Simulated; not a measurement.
## In2Pt, a database entry at a rescaled volume

```
CELL_PARAMETERS angstrom
0.00000 3.18869 3.18869
3.18869 0.00000 3.18869
3.18869 3.18869 0.00000
ATOMIC_POSITIONS crystal
Pt 0.00000 0.00000 0.00000
In 0.25000 0.25000 0.25000
In 0.75000 0.75000 0.75000
```

Level: PBE, no spin polarisation; 420 eV; 9×9×9 Γ-centred mesh; fermi-dirac occupations (width 0.1 eV); the program, fixed geometry.

**At the Fermi level.** It is a metal, with about 1.2 states/eV a cell as the mean within 0.25 eV of the Fermi level, mostly In p (60 %), Pt d (20 %) and In s (13 %).
**Charges.** Bader charges in e: In +0.63, Pt -1.27. In the mean In gives up most and Pt takes most.
**Formation energy.** -0.46 eV an atom against the elements' usual phases (free molecules for gases, crystals otherwise, with no correction for O₂ or N₂), so it is bound against them; other compounds may still compete. Relaxing would lower it.
**Forces.** The forces vanish by the symmetry of the sites.
**Stress.** The pressure is 4.8 GPa (compression positive), so with the atoms held at these fractions the cell would first expand.

Origin: a database entry at a rescaled volume.

Timing: the run behind this (3 atoms in its input) needed 26 s of wall time on one thread of Intel Xeon Platinum 8488C (Sapphire Rapids), with a peak memory of 0.47 GiB. Command: `dft run input.yaml --threads 1 --pin off --max-ram 2560MiB --backend cpu --events-out ev --progress --plain --runs-dir out`. The host was shared, and the program was a development build.
